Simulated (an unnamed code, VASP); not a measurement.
## Two plane-wave programs on Sr3SnO

```xyz
5
Lattice="5.1200 0.0000 0.0000 0.0000 5.1200 0.0000 0.0000 0.0000 5.1200" Properties=species:S:1:pos:R:3 pbc="T T T"
Sn    0.0000    0.0000    0.0000
Sr    2.5600    2.5600    0.0000
Sr    2.5600    0.0000    2.5600
Sr    0.0000    2.5600    2.5600
O     2.5600    2.5600    2.5600
```

Alike in both runs: task relaxation of cell and atoms; functional PBE; dispersion D4; k mesh 5 × 5 × 5; occupations fermi-dirac, width 0.05 eV; no spin polarisation.

|  | VASP | unnamed code |
| --- | --- | --- |
| version | VASP 6.6.1 | unnamed code |
| potentials or method | VASP PAW PBE potentials, release 64 (Sn_d, Sr_sv, O) | unnamed-code PAW |
| plane-wave cutoff (eV) | 600 | 420 |
| valence electrons in the cell | 50 | 50 |

```csv
,VASP,unnamed code,unnamed code less VASP
relaxed volume (Å³/atom),27.10,26.99,-0.110
relaxed cell length with the largest relative difference (Å),5.137,5.130,-0.0070
```

Caveats: pairwise dispersion overbinds metals, which lowers pressure and volume (VASP); the plane-wave basis is chosen anew once the cell has moved, so the energies of steps on either side of that aren't comparable (unnamed code). Zero-point motion and thermal expansion aren't in these numbers.

Time and hardware:

- unnamed code: 14 s of wall time on 2 threads of an Intel Xeon at 2.5 GHz (Skylake/Cascade Lake), started by `dft run input.yaml --threads 2 --pin off --max-ram 5632MiB --backend cpu --events-out ev --progress --plain --runs-dir out`.

Each time is that of a single run on a host shared with other jobs, which can slow it. The unnamed code's time covers its whole relaxation, of 4 steps. The unnamed code was a development build. These times show the scale of the cost.
